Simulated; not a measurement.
# EuCd2Sb2 (P-3m1): notebook

The runs below take EuCd2Sb2 through relaxation of cell and atoms, with PBEsol.

Program: an electronic-structure code. These are calculated values, not measurements. Logs are shortened: lines on timing, memory, paths and dates and some standing lists are left out, and cuts for length are marked.

## (1) Starting point

Symmetry: P-3m1, No. 164, trigonal system. The conventional cell has a = 4.744 Å, b = 4.744 Å, c = 7.705 Å, α = 90.00°, β = 90.00°, γ = 120.00°. Eu (site symmetry -3m) has 6 Sb at 3.33 Å as nearest neighbours. Sb (site symmetry 3m) is surrounded by 4 Cd at 2.89 to 3.00 Å. Cd (site symmetry 3m) is surrounded by 4 Sb at 2.89 to 3.00 Å.

The cell is a database's computed one.

## (2) Relaxation of cell and atoms, PBEsol, collinear spin, ferromagnetic start, target pressure 20 GPa, at which the enthalpy is minimised

input.yaml reads:

```yaml
crystal:
  lattice:
    - [4.7439215846, 0.0, 0.0]
    - [-2.3719607923, 4.1083566058, 0.0]
    - [0.0, 0.0, 7.70451817]
  atoms:
    - { symbol: Eu, position: [0.0, 0.0, 0.0], spin: 7.0 }
    - { symbol: Sb, position: [0.3333333333, 0.6666666667, 0.24558791] }
    - { symbol: Sb, position: [0.6666666667, 0.3333333333, 0.75441209] }
    - { symbol: Cd, position: [0.3333333333, 0.6666666667, 0.63469581] }
    - { symbol: Cd, position: [0.6666666667, 0.3333333333, 0.36530419] }
hamiltonian:
  xc: pbesol
  pseudopotentials: { kind: paw }
magnetization:
  spin_polarized: true
kpoints:
  mp_grid: { grid: [7, 7, 4] }
scf:
  occupations: { method: fermi_dirac, width: 0.05 }
output:
  forces: true
  stress: true
  eigenvalues: true
relax:
  f_tol: 0.01
  max_steps: 40
  cell: { stress_tol: 0.05, p_target: 20.0 }
```

Potentials or basis: built-in PAW.

Launch:

```bash
$ dft run input.yaml --threads 2 --pin off --max-ram 5632MiB --backend cpu --events-out ev --progress --plain --runs-dir out
```

The log of the run:

```text
Warning: RAYON_NUM_THREADS=2 ignored (pool sized by the plan → 2); use --threads N
Engine: dft, aarch64-unknown-linux-gnu
Pseudopotentials: kind: paw
Pseudopotential: Eu, paw, valence charge 17, recommended cutoff 420 eV (normal), Eu.paw
Pseudopotential: Sb, paw, valence charge 15, recommended cutoff 420 eV (normal), Sb.paw
Pseudopotential: Cd, paw, valence charge 20, recommended cutoff 420 eV (normal), Cd.paw
Functional definition: PBEsol
  exchange = pbesol_x
  correlation = pbesol_c
Crystal: 5 atoms, lattice volume = 150.159 Å³
Basis set: ecut = 420 eV, 2875 PW (Γ), exchange–correlation on 64×64×108 points (8 copies of the dense FFT grid, shifted against one another)
Bands: 57, of which v1, the nominal top of the filled ones, is band 44 counted from 1 (43 counted from 0)
Symmetry: 12 space group operations
Space group: P-3m1 (ITA 164), of the structure as read, at distance tolerance 5.3e-5 Å
Magnetic group: BNS 164.85 (UNI 1315), of the structure as read, at distance tolerance 5.3e-5 Å
k-points: 28 of 196
Non-local potential: Eu, projectors of the file, l = 0: 3, l = 1: 2, l = 2: 2, l = 3: 3
Non-local potential: Sb, projectors of the file, l = 0: 2, l = 1: 2, l = 2: 2, l = 3: 2
Non-local potential: Cd, projectors of the file, l = 0: 3, l = 1: 2, l = 2: 2, l = 3: 1
PAW form: soft (Blöchl's): semilocal exchange-correlation on the pseudo side does not see the compensation charge
PAW frozen core: Eu, regenerated for the run's functional, and the local potential with it (the file was generated under x = pbe(κ = 0.804, μ = 0.2195149727645171), c = pbe(β = 0.06672455060314922))
PAW frozen core: Sb, regenerated for the run's functional, and the local potential with it (the file was generated under x = pbe(κ = 0.804, μ = 0.2195149727645171), c = pbe(β = 0.06672455060314922))
PAW frozen core: Cd, regenerated for the run's functional, and the local potential with it (the file was generated under x = pbe(κ = 0.804, μ = 0.2195149727645171), c = pbe(β = 0.06672455060314922))
PAW one-centre angular grid: Eu, 590 points (default); XC on 64 Gauss nodes
PAW one-centre angular grid: Sb, 590 points (default); XC on 64 Gauss nodes
PAW one-centre angular grid: Cd, 590 points (default); XC on 64 Gauss nodes
Initial density: superposition of atomic densities (chi_scale 0.1, normalization cell)
Starting moments: Σ|m| = 7 μB on 1 of 5 sites
Initial wavefunctions: pseudopotential atomic-orbital guess
Functional: x = pbesol(κ = 0.804, μ = 0.12345679012345678), c = pbesol(β = 0.046)
SCF iter   1: F=—  HF=-37850.774826 eV  |F-HF|=—  |Δ(HF+E_count)|=         —  Δρ=3.17e-2 (↑3.17e-2 ↓1.78e-2)  dr2=4.50e0  dr2_m=4.93e-1  M=6.961 μB ∫|m|=7.134 μB  β_m=0.30  ethr=3.10e-3  ⟨swp⟩=6.6  Hψ=11438  notcnv=0  defer=3
Mixer restart at iter 1: flushing history
preconditioner: auto → Kerker (q_TF=auto, 2.491 Å⁻¹)  [metal: Δε(μ)=0.024 eV  Ē_g=9.436 eV  σ=0.050 eV  W_gap=0.12  n_scr=36 (ndim 8)  ℏωp=20.6 eV  f_vac=0.035  D(μ)=4.61/eV (n_scr^D=34)]
spin=Collinear: Kerker preconditioning applied to the charge; magnetization (m = ρ↑ − ρ↓) channel mixes plain (no charge-response kernel on spin).
SCF iter   2: F=—  HF=-37850.815924 eV  |F-HF|=—  |Δ(HF+E_count)|=   4.11e-2  Δρ=2.04e-2 (↑2.04e-2 ↓1.25e-2)  dr2=2.54e0  dr2_m=2.05e-1  M=6.946 μB ∫|m|=7.113 μB  β_m=0.53  ethr=3.10e-3  ⟨swp⟩=2.7  Hψ=4760  notcnv=0  defer=187
SCF iter   3: F=—  HF=-37850.985823 eV  |F-HF|=—  |Δ(HF+E_count)|=   1.70e-1  Δρ=1.18e-2 (↑1.18e-2 ↓4.45e-3)  dr2=7.17e-1  dr2_m=4.61e-2  M=6.956 μB ∫|m|=7.143 μB  β_m=0.57  ethr=2.92e-3  ⟨swp⟩=3.5  Hψ=5323  notcnv=0  defer=190
SCF iter   4: F=—  HF=-37851.155766 eV  |F-HF|=—  |Δ(HF+E_count)|=   1.70e-1  Δρ=2.86e-3 (↑2.86e-3 ↓2.54e-3)  dr2=1.18e-1  dr2_m=1.77e-3  M=6.964 μB ∫|m|=7.156 μB  β_m=0.72  ethr=8.24e-4  ⟨swp⟩=3.2  Hψ=6140  notcnv=0  defer=328
SCF iter   5: F=—  HF=-37851.155667 eV  |F-HF|=—  |Δ(HF+E_count)|=   9.90e-5  Δρ=1.36e-3 (↑1.36e-3 ↓1.32e-3)  dr2=3.65e-2  dr2_m=1.30e-4  M=6.966 μB ∫|m|=7.152 μB  β_m=0.85  ethr=1.36e-4  ⟨swp⟩=3.3  Hψ=5575  notcnv=0  defer=332
SCF iter   6: F=—  HF=-37851.147157 eV  |F-HF|=—  |Δ(HF+E_count)|=   8.51e-3  Δρ=9.57e-4 (↑9.57e-4 ↓5.84e-4)  dr2=5.07e-3  dr2_m=1.74e-4  M=6.964 μB ∫|m|=7.133 μB  β_m=0.92  ethr=4.20e-5  ⟨swp⟩=2.9  Hψ=5723  notcnv=0  defer=332
SCF iter   7: F=—  HF=-37851.149775 eV  |F-HF|=—  |Δ(HF+E_count)|=   2.62e-3  Δρ=3.30e-4 (↑3.30e-4 ↓2.01e-4)  dr2=9.58e-4  dr2_m=2.17e-5  M=6.962 μB ∫|m|=7.125 μB  β_m=0.96  ethr=5.83e-6  ⟨swp⟩=2.0  Hψ=5422  notcnv=0  defer=333
[... 130 lines left out ...]
eigensolver tolerance schedule: the retry pair's looser diagonalisation over-reported the residual by 107100.75 of it (diagonalisation noise at an unbounded share of the residual, at the tolerance the schedule requests for it); recorded, not acted on — ethr = c·dr2/N_el stays at c = 1.0e-1
preconditioner: auto → Kerker (q_TF=auto, 2.621 Å⁻¹)  [metal: Δε(μ)=0.032 eV  Ē_g=18.089 eV  σ=0.050 eV  W_gap=0.16  n_scr=34 (ndim 8)  ℏωp=29.3 eV  f_vac=0.029  D(μ)=0.99/eV (n_scr^D=2)]
spin=Collinear: Kerker preconditioning applied to the charge; magnetization (m = ρ↑ − ρ↓) channel mixes plain (no charge-response kernel on spin).
SCF iter   2: F=—  HF=-37849.665974 eV  |F-HF|=—  |Δ(HF+E_count)|=   1.85e-6  Δρ=1.14e-6 (↑1.14e-6 ↓3.77e-7)  dr2=1.31e-9  dr2_m=3.66e-10  M=6.995 μB ∫|m|=7.133 μB  β_m=0.30  ethr=2.46e-12  ⟨swp⟩=4.2  Hψ=9664  notcnv=0
SCF iter   3: F=—  HF=-37849.665974 eV  |F-HF|=—  |Δ(HF+E_count)|=  5.31e-10  Δρ=6.49e-7 (↑6.49e-7 ↓3.51e-7)  dr2=5.85e-10  dr2_m=1.19e-10  M=6.995 μB ∫|m|=7.133 μB  β_m=0.65  ethr=1.50e-12  ⟨swp⟩=1.5  Hψ=3399  notcnv=0
SCF iter   4: F=—  HF=-37849.665974 eV  |F-HF|=—  |Δ(HF+E_count)|=  7.28e-11  Δρ=1.73e-7 (↑1.73e-7 ↓1.55e-7)  dr2=1.86e-10  dr2_m=4.19e-12  M=6.995 μB ∫|m|=7.133 μB  β_m=0.82  ethr=1.00e-12  ⟨swp⟩=2.0  Hψ=3525  notcnv=0
SCF iter   5: F=—  HF=-37849.665974 eV  |F-HF|=—  |Δ(HF+E_count)|=  5.82e-11  Δρ=9.52e-8 (↑9.52e-8 ↓7.09e-8)  dr2=8.15e-11  dr2_m=9.59e-13  M=6.995 μB ∫|m|=7.133 μB  β_m=0.91  ethr=1.00e-12  ⟨swp⟩=1.0  Hψ=3192  notcnv=0
SCF iter   6: F=—  HF=-37849.665974 eV  |F-HF|=—  |Δ(HF+E_count)|=  2.91e-11  Δρ=4.95e-8 (↑4.95e-8 ↓4.48e-8)  dr2=2.01e-11  dr2_m=4.03e-13  M=6.995 μB ∫|m|=7.133 μB  β_m=0.90  ethr=1.00e-12  ⟨swp⟩=1.0  Hψ=3192  notcnv=0
SCF iter   7: F=-37849.665974 eV  HF=-37849.665974 eV  |F-HF|=4.37e-11  |Δ(HF+E_count)|=    0.00e0  Δρ=1.68e-7 (↑1.68e-7 ↓2.84e-8)  dr2=2.30e-11  dr2_m=7.56e-12  M=6.995 μB ∫|m|=7.133 μB  ethr=1.00e-12  ⟨swp⟩=3.2  Hψ=10251  notcnv=0
SCF 9 converged in 7 iterations: F = -37849.665974 eV  dr2 = 2.30e-11
relax step   9: F+E_penalty+E_count = -37849.66597384 eV  Δ(F+E_penalty+E_count) = +1.855e-5 eV  max|allowed force component| = 2.776e-4 eV/Å  Δτ_max = 0.0000 Å  P = +20.006 GPa  Ω = 110.761 Å³  stress off target by 7.79e-3 GPa  SCF on the basis re-selected at this cell (its energy is not comparable with the rows above)  (7 SCF iters)
basis re-selected at this cell: Δ(F+E_penalty+E_count) = +1.855e-5 eV, ΔP = +0.000 GPa vs the last step (what re-selecting the basis moved, of the pressure what is left beyond the Pulay correction that the steps carried, after the strain that the cell walked since its last selection, with what the two solves' SCF thresholds leave and, on support functions, any second-order correction that the steps lacked; it is no measure of the basis error at this ecutwfc). This SCF's stress stands 7.79e-3 GPa from its target on what of the cell is left free (relax.cell.stress_tol is 5.00e-2 GPa) and its largest allowed force component is 2.78e-4 eV/Å (relax.f_tol is 1.00e-2 eV/Å): within both
SCF converged after 7 iterations
Magnetization: 6.9950 μB (46.9975 up, 40.0025 down)
Absolute magnetization: 7.1395 μB (∫|ρ↑−ρ↓|, with the PAW one-centre terms)
Spin contamination: 0.0358 ħ² per cell (⟨S²⟩ above its minimum at these occupations)
Per-site moments (μB) at R_I (Å): [(6.694736068076024, 1.2111296684060577), (-0.016589164594404456, 1.1083548131849843), (-0.016589164594404796, 1.108354813184984), (0.005940367332165632, 1.108354813184984), (0.005940367332165862, 1.1083548131849843)]
Free energy (F): -37849.665974 eV
Harris-Foulkes:  -37849.665974 eV  (|F-HF|=4.37e-11)
Internal energy: -37849.657606 eV  (E = F + TS)
E sigma→0 (E₀):  -37849.661790 eV
Entropy (-TS):   -0.008368 eV (-1.674 meV/atom)
Fermi energy:    15.686266 eV
--- Per-component energies (eV) ---
  E_band       = -902.148056
  E_kinetic    = 1804.363723
  E_local      = -10777.671669  (includes V_loc(G=0)·N_el)
  E_nonlocal   = 1268.744234
  E_hartree    = 4972.281608
  E_xc         = -815.620945
  E_vxc        = -856.121602  (∫ρ·V_xc dr)
  E_paw        = -23310.327846  (= ΣΔE_a)
  E_vpaw       = -2286.026038  (= ΣTr[D̂ρ^β])
  E_aug_tail   = 0.000020  (compensation charges beyond the density's cutoff)
  E_ewald      = -10993.361197
  E_core_change = 1.934465  (= ΣΔE_core)
  E_smearing   = -0.008368  (= −TS)
  E_closure    = 0.000000  (closes the sum)
  Σ components = -37849.665974   (vs F -37849.665974, Δ=0.00e0)
--- Forces (eV/Å), atoms counted from 1 ---
  atom   1  Eu     0.00000000    -0.00000000     0.00000000
  atom   2  Sb     0.00000000    -0.00000000     0.00006832
  atom   3  Sb    -0.00000000     0.00000000    -0.00006832
  atom   4  Cd     0.00000000    -0.00000000     0.00027765
  atom   5  Cd    -0.00000000     0.00000000    -0.00027765
  max |Σ_I F_I| component: 3.70e-17 eV/Å
--- Stress (GPa, compression-positive) ---
       20.005234       0.000000      -0.000000
        0.000000      20.005234       0.000000
       -0.000000       0.000000      20.007788
  P = ⅓ Tr σ = 20.0061 GPa (200.061 kbar)
--- Band table (eV; the first three rows and the last of 56) ---
  k-point 0 ↑: bands = ["-88.1382", "-88.1369", "-49.2355", "-49.2355", "-49.2276", "-49.2276", "-49.2228", "-49.2143", "-25.7403", "-13.6757", "-13.6757", "-13.6671", "-13.6671", "-13.6447", "-13.6407", "-13.6228", "-13.6228", "-13.6134", "-13.6134", "-4.7658", "-4.6176", "-4.6176", "3.2079", "4.2372", "5.3678", "5.3678", "5.3835", "5.3835", "5.7751", "5.7751", "5.9065", "6.1394", "6.1394", "6.8015", "9.0380", "12.6951", "12.6951", "14.0492", "14.5558", "14.5558", "15.1332", "15.1603", "15.1603", "15.1966", "16.0127", "16.2845", "16.2845", "16.4565", "16.4565", "16.5706", "16.5876", "17.0610", "18.3596", "18.3596", "19.1456", "19.1456", "20.9009"]
  k-point 1 ↑: bands = ["-88.1382", "-88.1369", "-49.2355", "-49.2355", "-49.2276", "-49.2276", "-49.2228", "-49.2143", "-25.7403", "-13.6760", "-13.6760", "-13.6667", "-13.6667", "-13.6442", "-13.6409", "-13.6226", "-13.6226", "-13.6137", "-13.6137", "-4.7680", "-4.6177", "-4.6177", "3.3854", "4.1863", "5.3539", "5.3539", "5.3931", "5.3931", "5.7868", "5.7868", "5.8770", "6.1290", "6.1290", "6.1925", "10.0290", "12.8553", "12.8553", "13.5921", "14.3591", "14.3591", "15.0485", "15.1610", "15.1610", "15.1966", "15.4696", "15.8531", "15.8531", "15.9797", "16.5595", "16.5595", "16.8646", "18.5643", "18.7299", "18.7299", "19.7969", "19.7969", "19.8710"]
  k-point 2 ↑: bands = ["-88.1382", "-88.1369", "-49.2355", "-49.2355", "-49.2276", "-49.2276", "-49.2228", "-49.2143", "-25.7403", "-13.6763", "-13.6763", "-13.6664", "-13.6664", "-13.6437", "-13.6413", "-13.6224", "-13.6224", "-13.6139", "-13.6139", "-4.7701", "-4.6177", "-4.6177", "3.6726", "4.0423", "5.3419", "5.3419", "5.4016", "5.4016", "5.6454", "5.7980", "5.7980", "5.9457", "6.1183", "6.1183", "11.2666", "12.5909", "13.0850", "13.0850", "14.0688", "14.0688", "14.9295", "15.1613", "15.1613", "15.1966", "15.3099", "15.6718", "15.6718", "15.8643", "16.4684", "16.4684", "16.9818", "19.3186", "19.3899", "19.3899", "19.9470", "20.3629", "20.3629"]
  k-point 27 ↓: bands = ["-88.1342", "-88.1340", "-49.2340", "-49.2314", "-49.2299", "-49.2241", "-49.2124", "-49.2111", "-22.7296", "-13.6755", "-13.6730", "-13.6728", "-13.6637", "-13.6448", "-13.6444", "-13.6251", "-13.6224", "-13.6212", "-13.6183", "-2.7090", "-2.5997", "-2.4674", "4.2133", "4.2782", "5.4896", "5.6055", "5.6104", "5.7031", "5.7282", "5.7989", "5.8428", "6.0320", "6.7603", "7.0870", "9.5726", "9.7534", "11.5314", "12.2309", "13.2385", "13.5941", "16.8506", "16.9080", "18.0321", "18.5858", "18.7149", "19.2905", "19.5288", "19.7487", "19.8215", "19.8413", "19.9183", "20.1486", "20.3965", "20.5392", "21.6993", "22.5134", "22.6145"]
--- Relaxed structure (7 steps of the walk, 7 accepted, 2 SCFs on fresh bases) ---
  F+E_penalty+E_count = -37849.66597384 eV   max|allowed force component| = 2.776e-4 eV/Å   (the final SCF, on the basis selected at the relaxed cell)
  cell:  # Å, volume = 110.7615 Å³
    - [4.373744719541365, -1.489748788680973e-32, -1.278713006801884e-16]
    - [-2.1868723597706823, 3.7877740367908674, 6.393565034009419e-17]
    - [-2.0767349163468584e-16, 1.712243388960169e-32, 6.6857663287870075]
  atoms:
    - { symbol: Eu, position: [-2.832825971851227e-34, -5.469141274817424e-36, 2.2515664674937183e-19] }
    - { symbol: Sb, position: [0.3333333333333333, 0.6666666666666666, 0.2240564232510497] }
    - { symbol: Sb, position: [0.6666666666666666, 0.3333333333333333, 0.77594357674895] }
    - { symbol: Cd, position: [0.3333333333333333, 0.6666666666666666, 0.6386148335792842] }
    - { symbol: Cd, position: [0.6666666666666666, 0.3333333333333333, 0.3613851664207156] }
```

Run time: 2.5 min. Hardware: 2 threads of Arm Neoverse V2, shared host; peak memory 0.7 GiB.

What came out:

| Item | Value |
| --- | --- |
| Free energy | -37849.6660 eV |
| Relaxed volume | 22.15 Å³/atom |
| Relaxed cell | a = 4.374 Å, b = 4.374 Å, c = 6.686 Å, α = 90.00°, β = 90.00°, γ = 120.00° |
| Space group after relaxing (to 0.05 Å) | P-3m1 (No. 164) |
| Energy change on relaxing (the enthalpy is what falls) | +297.6 meV/atom |
| Ionic steps | 9 |
| Pressure after relaxing | 20.0 GPa |
| Band gap on the k mesh | none (metal or under the smearing width) |
| Net moment | 6.99 μB per cell |
| Absolute moment | 7.14 μB per cell |
| Site moments | Eu +6.69; Sb -0.02; Cd +0.01 μB |

Step by step:
| step | energy change (eV) | largest force (eV/Å) | volume (Å³) |
| --- | --- | --- | --- |
| 1 | 0.0000 | 0.0179 | 150.16 |
| 2 | 0.1713 | 0.5023 | 129.54 |
| 3 | 1.1857 | 0.4063 | 113.70 |
| 4 | 1.5874 | 0.1211 | 109.92 |
| 5 | 1.4700 | 0.0127 | 110.83 |
| 6 | 1.4714 | 0.0034 | 110.82 |
| 7 | 1.4804 | 0.0021 | 110.82 |
| 8 | 1.4878 | 0.0003 | 110.76 |
| 9 | 1.4878 | 0.0003 | 110.76 |

Final structure:
```cif
data_structure
_symmetry_space_group_name_H-M 'P 1'
_symmetry_Int_Tables_number 1
_cell_length_a 4.3737
_cell_length_b 4.3737
_cell_length_c 6.6858
_cell_angle_alpha 90.000
_cell_angle_beta 90.000
_cell_angle_gamma 120.000
_cell_volume 110.76
loop_
_atom_site_label
_atom_site_type_symbol
_atom_site_fract_x
_atom_site_fract_y
_atom_site_fract_z
_atom_site_occupancy
Eu1 Eu 0.00000 0.00000 0.00000 1
Sb1 Sb 0.33333 0.66667 0.22406 1
Sb2 Sb 0.66667 0.33333 0.77594 1
Cd1 Cd 0.33333 0.66667 0.63861 1
Cd2 Cd 0.66667 0.33333 0.36139 1
```

Levels at points of the mesh, in eV from the Fermi level:
Spin up:
```
            k point  band 45  band 46  band 47  band 48  band 49  band 50
 (0.00, 0.00, 0.00)     0.33     0.60     0.60     0.77     0.77     0.88
(0.00, 0.00, -0.50)    -0.38    -0.01    -0.01     0.18     0.78     0.78
```
Spin down:
| k point | band 37 | band 38 | band 39 | band 40 | band 41 | band 42 | band 43 | band 44 |
| --- | --- | --- | --- | --- | --- | --- | --- | --- |
| (0.00, 0.00, 0.00) | -2.78 | -1.02 | -0.24 | -0.24 | 0.77 | 1.33 | 1.33 | 1.42 |
| (0.00, 0.00, -0.50) | -2.34 | -2.34 | -1.25 | -1.25 | 0.32 | 0.88 | 1.35 | 1.35 |

Caveat: the volume moved by over 15 %; the plane-wave basis is chosen anew once the cell has moved, so the energies of steps on either side of that aren't comparable; spin-orbit coupling is left out, which moves the levels of the heavy elements; a cell with one magnetic atom can't hold antiferromagnetic order, which such compounds often take; without U or exact exchange the f levels are misplaced, which can shift volumes; the PAW data sets come from PBE, with cores solved anew for the run's functional, which leaves a small shift of forces and pressure. The state reached can hang on the start; a lower one may exist.

## (3) Relaxation of cell and atoms, PBEsol, collinear spin, ferromagnetic start, target pressure 30 GPa, at which the enthalpy is minimised

input.yaml: that of step 2 with these lines changed.

```diff
@@ -27,2 +27,2 @@
   max_steps: 40
-  cell: { stress_tol: 0.05, p_target: 20.0 }
+  cell: { stress_tol: 0.05, p_target: 30.0 }
```

Potentials or basis: built-in PAW.

Launch:

```bash
$ dft run input.yaml --threads 2 --pin off --max-ram 5632MiB --backend cpu --events-out ev --progress --plain --runs-dir out
```

It took 2.4 min on 2 threads of Arm Neoverse V2, shared host; peak memory 0.7 GiB.

Results (log left out):

```
Free energy                                            : -37848.5280 eV
Relaxed volume                                         : 20.68 Å³/atom
Relaxed cell                                           : a = 4.287 Å, b = 4.287 Å, c = 6.495 Å, α = 90.00°, β = 90.00°, γ = 120.00°
Space group after relaxing (to 0.05 Å)                 : P-3m1 (No. 164)
Energy change on relaxing (the enthalpy is what falls) : +525.2 meV/atom
Ionic steps                                            : 9
Pressure after relaxing                                : 30.0 GPa
Band gap on the k mesh                                 : none (metal or under the smearing width)
Net moment                                             : 6.99 μB per cell
Absolute moment                                        : 7.14 μB per cell
Site moments                                           : Eu +6.65; Sb -0.02; Cd +0.01 μB
```

The path:
| step | energy change (eV) | largest force (eV/Å) | volume (Å³) |
| --- | --- | --- | --- |
| 1 | 0.0000 | 0.0179 | 150.16 |
| 2 | 0.1817 | 0.5325 | 129.36 |
| 3 | 1.4004 | 0.7497 | 112.18 |
| 4 | 2.8297 | 0.1531 | 102.34 |
| 5 | 2.5983 | 0.0135 | 103.49 |
| 6 | 2.6099 | 0.0048 | 103.42 |
| 7 | 2.6195 | 0.0049 | 103.42 |
| 8 | 2.6258 | 0.0014 | 103.39 |
| 9 | 2.6258 | 0.0014 | 103.39 |

Final structure:
```
Eu Sb Cd
1.0
     4.28735    0.00000    0.00000
    -2.14367    3.71295    0.00000
     0.00000    0.00000    6.49491
Eu Sb Cd
1 2 2
Direct
  0.00000 0.00000 0.00000
  0.33333 0.66667 0.22004
  0.66667 0.33333 0.77996
  0.33333 0.66667 0.63886
  0.66667 0.33333 0.36114
```

Levels at points of the mesh, in eV from the Fermi level:
Spin up:
```csv
k point,band 43,band 44,band 45,band 46,band 47,band 48,band 49,band 50,band 51,band 52
"(0.00, 0.00, 0.00)",-0.62,-0.59,0.42,0.61,0.61,0.73,0.73,0.83,1.09,1.67
"(0.00, 0.00, -0.50)",-0.62,-0.59,-0.43,-0.01,-0.01,0.34,0.62,0.62,1.32,3.85
```
Spin down:
```
            k point  band 38  band 39  band 40  band 41  band 42  band 43
 (0.00, 0.00, 0.00)    -1.14    -0.18    -0.18     1.00     1.19     1.19
(0.00, 0.00, -0.50)    -2.62    -1.29    -1.29     0.50     0.75     1.21
```

Caveat: the volume moved by over 15 %; the plane-wave basis is chosen anew once the cell has moved, so the energies of steps on either side of that aren't comparable; spin-orbit coupling is left out, which moves the levels of the heavy elements; a cell with one magnetic atom can't hold antiferromagnetic order, which such compounds often take; without U or exact exchange the f levels are misplaced, which can shift volumes; the PAW data sets come from PBE, with cores solved anew for the run's functional, which leaves a small shift of forces and pressure. The state reached can hang on the start; a lower one may exist.
